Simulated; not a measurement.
# Hf: single points about a listed cell

A set of self-consistent runs on Hf under further strains and shifts, swapped elements, other functionals, to map its energy surface near the listed cell.

Method: DFT PBEsol, scalar-relativistic, plane waves, PAW.

1 further run of the same task is left out (set aside as unsound or not needed).

### 1 The starting structure

It takes space group Fm-3m (No. 225, cubic). The conventional cell has a = 4.440 Å, b = 4.440 Å, c = 4.440 Å, α = 90.00°, β = 90.00°, γ = 90.00°. Hf (site symmetry m-3m) has 12 Hf at 3.14 Å as nearest neighbours.

Coordinates:

```
Hf
1.0
     0.00000    2.22000    2.22000
     2.22000    0.00000    2.22000
     2.22000    2.22000    0.00000
Hf
1
Direct
  0.00000 0.00000 0.00000
```

The structure comes from the Crystallography Open Database.

### 2 Another functional, on a distorted cell: LDA

Against the listed cell: strain xx, yy, zz, yz, xz, xy = +2.2, +2.2, +2.2, +0.0, +0.0, +0.0 %.

input.yaml

```yaml
crystal:
  lattice:
    - [0.0, 2.2695726, 2.2695726]
    - [2.2695726, 0.0, 2.2695726]
    - [2.2695726, 2.2695726, 0.0]
  atoms:
    - { symbol: Hf, position: [0.0, 0.0, 0.0] }
basis:
  ecutwfc: 420
kpoints:
  mp_grid: { grid: [16, 16, 16] }
hamiltonian:
  xc: lda
scf:
  occupations: { method: gaussian, width: 0.1 }
output:
  forces: true
  stress: true
  eigenvalues: true
  populations: true
```

Started as:

```bash
$ dft run input.yaml --threads 1 --pin off --max-ram 1331MiB --backend cpu --events-out ev --progress --plain --runs-dir out
```

The log of the run, cut to the lines that bear on the results:

```text
Warning: RAYON_NUM_THREADS=1 ignored (pool sized by the plan → 1); use --threads N
[...]
Pseudopotentials: kind: paw
Pseudopotential: Hf, paw, valence charge 26, recommended cutoff 420 eV (normal), Hf.paw
Functional definition: SPW92
[...]
Crystal: 1 atoms, lattice volume = 23.381 Å³
Basis set: ecut = 420 eV, 459 PW (Γ)
Bands: 17, of which v1, the nominal top of the filled ones, is band 13 counted from 1 (12 counted from 0)
Symmetry: 48 space group operations
Space group: Fm-3m (ITA 225), of the structure as read, at distance tolerance 2.9e-5 Å
k-points: 145 of 4096
[...]
SCF iter   1: F=—  HF=-15476.693842 eV  |F-HF|=—  |Δ(HF+E_count)|=         —  Δρ=3.91e-3  dr2=1.73e-3  ethr=1.77e-3  ⟨swp⟩=4.8  Hψ=10409  notcnv=0
[...]
SCF iter   7: F=-15476.693663 eV  HF=-15476.693663 eV  |F-HF|=4.07e-10  |Δ(HF+E_count)|=   2.84e-8  Δρ=4.33e-6  dr2=3.28e-9  ethr=7.00e-11  ⟨swp⟩=4.9  Hψ=8472  notcnv=0
[...]
SCF converged after 7 iterations
Free energy (F): -15476.693663 eV
[...]
E sigma→0 (E₀):  -15476.688639 eV
Entropy (-TS):   -0.010048 eV (-10.048 meV/atom)
Fermi energy:    18.453296 eV
[...]
--- Forces (eV/Å), atoms counted from 1 ---
  atom   1  Hf     0.00000000     0.00000000     0.00000000
[...]
--- Stress (GPa, compression-positive) ---
      -11.289932       0.000000       0.000000
        0.000000     -11.289932       0.000000
        0.000000      -0.000000     -11.289932
  P = ⅓ Tr σ = -11.2899 GPa (-112.899 kbar)
--- Band table (eV; the first three rows and the last of 145) ---
  k-point 0: bands = ["-43.3753", "-11.6815", "-11.6815", "-11.6815", "6.6046", "6.6181", "6.6181", "6.6181", "6.6835", "6.6835", "6.6835", "11.4227", "19.7511", "19.7511", "19.7511", "22.3410", "22.3410"]
[...]
--- Löwdin populations: 1 site ---
  site symbol       q [e]
     0     Hf     25.9200
  spilling = 0.003076 (of n_electrons = 26.000000)
```

Run time: 7.5 s. Hardware: 1 thread of an x86-64 CPU, shared host; peak memory 0.34 GiB.

Per atom:

| atom | Löwdin electrons |
| --- | --- |
| Hf1 | 25.92 |

### 3 Variant: lower_state_search off

input.yaml, as its differences from that of step 2:

```diff
@@ -15,6 +15,6 @@
   occupations: { method: gaussian, width: 0.1 }
+  lower_state_search: "off"
 output:
   forces: true
+  eigenvalues: true
   stress: true
-  eigenvalues: true
-  populations: true
```

Started as:

```bash
$ dft run input.yaml --threads 1 --pin off --max-ram 1331MiB --backend cpu --events-out ev --progress --plain --runs-dir out
```

The log of the run, cut to the lines that bear on the results:

```text
Warning: RAYON_NUM_THREADS=1 ignored (pool sized by the plan → 1); use --threads N
[...]
Pseudopotentials: kind: paw
Pseudopotential: Hf, paw, valence charge 26, recommended cutoff 420 eV (normal), Hf.paw
Functional definition: SPW92
[...]
Crystal: 1 atoms, lattice volume = 23.381 Å³
Basis set: ecut = 420 eV, 459 PW (Γ)
Bands: 17, of which v1, the nominal top of the filled ones, is band 13 counted from 1 (12 counted from 0)
Symmetry: 48 space group operations
Space group: Fm-3m (ITA 225), of the structure as read, at distance tolerance 2.9e-5 Å
k-points: 145 of 4096
[...]
SCF iter   1: F=—  HF=-15476.693842 eV  |F-HF|=—  |Δ(HF+E_count)|=         —  Δρ=3.91e-3  dr2=1.73e-3  ethr=1.77e-3  ⟨swp⟩=4.8  Hψ=10409  notcnv=0
[...]
SCF iter   7: F=-15476.693663 eV  HF=-15476.693663 eV  |F-HF|=4.07e-10  |Δ(HF+E_count)|=   2.84e-8  Δρ=4.33e-6  dr2=3.28e-9  ethr=7.00e-11  ⟨swp⟩=4.9  Hψ=8472  notcnv=0
[...]
SCF converged after 7 iterations
Free energy (F): -15476.693663 eV
[...]
E sigma→0 (E₀):  -15476.688639 eV
Entropy (-TS):   -0.010048 eV (-10.048 meV/atom)
Fermi energy:    18.453296 eV
[...]
--- Forces (eV/Å), atoms counted from 1 ---
  atom   1  Hf     0.00000000     0.00000000     0.00000000
[...]
--- Stress (GPa, compression-positive) ---
      -11.289932       0.000000       0.000000
        0.000000     -11.289932       0.000000
       -0.000000       0.000000     -11.289932
  P = ⅓ Tr σ = -11.2899 GPa (-112.899 kbar)
--- Band table (eV; the first three rows and the last of 145) ---
  k-point 0: bands = ["-43.3753", "-11.6815", "-11.6815", "-11.6815", "6.6046", "6.6181", "6.6181", "6.6181", "6.6835", "6.6835", "6.6835", "11.4227", "19.7511", "19.7511", "19.7511", "22.3410", "22.3410"]
[...]
```

It took 6.5 s on 1 thread of an x86-64 CPU, shared host; peak memory 0.35 GiB.

| run | ending | energy change | pressure (GPa) | gap (eV) | force (eV/Å) | cycles | time |
| --- | --- | --- | --- | --- | --- | --- | --- |
| step 2 | converged | 0 | -11.3 | 0.00 | 0.00 | 7 | 7.5 s |
| variant | converged | 0.0 meV/atom | -11.3 | 0.00 | 0.00 | 7 | 6.5 s |

The changed input (search for lower states) leaves the energy the same to the digits printed.

### 4 Substitution of an element, cell strained: Hf → Pt, first probe

What differs from the listed cell: Pt takes all sites of Hf, and lengths are scaled by 0.866 as a first guess of the size; strain xx, yy, zz, yz, xz, xy = -1.7, -1.7, -1.7, +0.0, +0.0, +0.0 %.

input.yaml

```yaml
crystal:
  lattice:
    - [0.0, 1.8907683675, 1.8907683675]
    - [1.8907683675, 0.0, 1.8907683675]
    - [1.8907683675, 1.8907683675, 0.0]
  atoms:
    - { symbol: Pt, position: [0.0, 0.0, 0.0] }
basis:
  ecutwfc: 420
kpoints:
  mp_grid: { grid: [8, 8, 8] }
hamiltonian:
  xc: pbesol
scf:
  occupations: { method: gaussian, width: 0.1 }
output:
  forces: true
  stress: true
  eigenvalues: true
```

Started as:

```bash
$ dft run input.yaml --threads 1 --pin off --max-ram 1331MiB --backend cpu --events-out ev --progress --plain --runs-dir out
```

The log of the run, cut to the lines that bear on the results:

```text
Warning: RAYON_NUM_THREADS=1 ignored (pool sized by the plan → 1); use --threads N
[...]
Pseudopotentials: kind: paw
Pseudopotential: Pt, paw, valence charge 18, recommended cutoff 420 eV (normal), Pt.paw
Functional definition: PBEsol
[...]
Crystal: 1 atoms, lattice volume = 13.519 Å³
Basis set: ecut = 420 eV, 259 PW (Γ), exchange–correlation on 36×36×36 points (8 copies of the dense FFT grid, shifted against one another)
Bands: 13, of which v1, the nominal top of the filled ones, is band 9 counted from 1 (8 counted from 0)
Symmetry: 48 space group operations
Space group: Fm-3m (ITA 225), of the structure as read, at distance tolerance 2.4e-5 Å
k-points: 29 of 512
[...]
SCF iter   1: F=—  HF=-12383.649539 eV  |F-HF|=—  |Δ(HF+E_count)|=         —  Δρ=8.90e-3  dr2=8.52e-3  ethr=1.77e-3  ⟨swp⟩=5.0  Hψ=2099  notcnv=0
[...]
SCF iter   6: F=-12383.646220 eV  HF=-12383.646220 eV  |F-HF|=1.27e-11  |Δ(HF+E_count)|=   1.14e-9  Δρ=5.28e-7  dr2=1.43e-11  ethr=3.82e-11  ⟨swp⟩=1.6  Hψ=1179  notcnv=0
[...]
SCF converged after 6 iterations
Free energy (F): -12383.646220 eV
[...]
E sigma→0 (E₀):  -12383.642640 eV
Entropy (-TS):   -0.007160 eV (-7.160 meV/atom)
Fermi energy:    26.768274 eV
[...]
--- Forces (eV/Å), atoms counted from 1 ---
  atom   1  Pt     0.00000000     0.00000000    -0.00000000
[...]
--- Stress (GPa, compression-positive) ---
       40.031753      -0.000000       0.000000
       -0.000000      40.031753      -0.000000
        0.000000       0.000000      40.031753
  P = ⅓ Tr σ = 40.0318 GPa (400.318 kbar)
--- Band table (eV; the first three rows and the last of 29) ---
  k-point 0: bands = ["-72.2129", "-26.0779", "-26.0779", "-26.0779", "15.2377", "22.2471", "22.2471", "22.2471", "24.8492", "24.8492", "41.0208", "46.5701", "46.5701"]
[...]
```

Wall time 1 s (1 thread of an x86-64 CPU, shared host); peak memory 0.27 GiB.

### 5 Substitution of an element, cell strained: Hf → Pt

input.yaml, as its differences from that of step 4:

```diff
@@ -10,3 +10,3 @@
 kpoints:
-  mp_grid: { grid: [8, 8, 8] }
+  mp_grid: { grid: [18, 18, 18] }
 hamiltonian:
@@ -19 +19,5 @@
   eigenvalues: true
+  write_density: true
+  write_potential: true
+  elf: true
+  volumetric_format: npy
```

Started as:

```bash
$ dft run input.yaml --threads 1 --pin off --max-ram 1331MiB --backend cpu --events-out ev --progress --plain --runs-dir out
```

The log of the run, cut to the lines that bear on the results:

```text
Warning: RAYON_NUM_THREADS=1 ignored (pool sized by the plan → 1); use --threads N
[...]
Pseudopotentials: kind: paw
Pseudopotential: Pt, paw, valence charge 18, recommended cutoff 420 eV (normal), Pt.paw
Functional definition: PBEsol
[...]
Crystal: 1 atoms, lattice volume = 13.519 Å³
Basis set: ecut = 420 eV, 259 PW (Γ), exchange–correlation on 36×36×36 points (8 copies of the dense FFT grid, shifted against one another)
Bands: 13, of which v1, the nominal top of the filled ones, is band 9 counted from 1 (8 counted from 0)
Symmetry: 48 space group operations
Space group: Fm-3m (ITA 225), of the structure as read, at distance tolerance 2.4e-5 Å
k-points: 195 of 5832
[...]
SCF iter   1: F=—  HF=-12383.651255 eV  |F-HF|=—  |Δ(HF+E_count)|=         —  Δρ=6.68e-3  dr2=4.37e-3  ethr=1.77e-3  ⟨swp⟩=5.0  Hψ=14111  notcnv=0
[...]
SCF iter   6: F=-12383.649572 eV  HF=-12383.649572 eV  |F-HF|=1.82e-12  |Δ(HF+E_count)|=   1.34e-9  Δρ=5.82e-7  dr2=2.32e-11  ethr=3.49e-11  ⟨swp⟩=4.3  Hψ=12298  notcnv=0
[...]
SCF converged after 6 iterations
Free energy (F): -12383.649572 eV
[...]
E sigma→0 (E₀):  -12383.645190 eV
Entropy (-TS):   -0.008763 eV (-8.763 meV/atom)
Fermi energy:    26.833007 eV
[...]
--- Forces (eV/Å), atoms counted from 1 ---
  atom   1  Pt     0.00000000     0.00000000     0.00000000
[...]
--- Stress (GPa, compression-positive) ---
       40.583677       0.000000       0.000000
        0.000000      40.583677       0.000000
        0.000000       0.000000      40.583677
  P = ⅓ Tr σ = 40.5837 GPa (405.837 kbar)
--- Band table (eV; the first three rows and the last of 195) ---
  k-point 0: bands = ["-72.1673", "-26.0368", "-26.0368", "-26.0368", "15.2388", "22.2695", "22.2695", "22.2695", "24.8758", "24.8758", "41.0193", "46.5696", "46.5696"]
[...]
```

Wall time 4.3 s (1 thread of an x86-64 CPU, shared host); peak memory 0.33 GiB.

Axes a, b and c in the maps are those of this run's conventional cell (a, b, c = 3.782, 3.782, 3.782 Å).

Density in a lattice plane of the grid's cell (edges 3.78 and 3.78 Å, at 0.000 of the third edge), which holds Pt.

Ten even steps from ' ' (0.17 e/Å³) to '@' (12.00 e/Å³):
```
@@%%##++--..                          ..--++##%%
####++==::..                          ..::==++##
====--::..                              ..::--==
::......                                  ......
                                                
                  ......::......                
                ..::--======--::..              
              ..::==++######++==::..            
              ..--++##%%@@%%##++--..            
              ..--**%%@@@@@@%%**--..            
              ..--++##%%@@%%##++--..            
              ..::==++######++==::..            
                ..::--======--::..              
                  ......::......                
                                                
::......                                  ......
====--::..                              ..::--==
####++==::..                          ..::==++##
@@%%##++--..                          ..--++##%%
@@@@%%**--..                          ..--**%%@@
```
Columns run along the first of these edges and rows up along the second, over one cell in 24 and 20 even steps from the bottom left corner. Atoms in the plane (fractional): Pt at (0.00, 0.00), Pt at (0.50, 0.50).

ELF in the same plane.

Ten even steps from '0' (0.13) to '9' (0.68):
```
999986421100000112468999
999875321110001112357899
998653222111111122235689
775432222222222222223457
443222222234443322222334
222222223457775432222222
111122235689998653222111
001112357899999875321110
000112468999999986421100
000112468999999986421100
000112468999999986421100
001112357899999875321110
111122235689998653222111
222222223457775432222222
443322222334443222222234
775432222222222222223457
998653222111111122235689
999875321110001112357899
999986421100000112468999
999986421100000112468999
```
Columns run along the first of these edges and rows up along the second, over one cell in 24 and 20 even steps from the bottom left corner. Atoms in the plane (fractional): Pt at (0.00, 0.00), Pt at (0.50, 0.50).

Both are smooth fields of the valence electrons: close to the nuclei they are not physical.

(Part 1 of 2 ends here.)
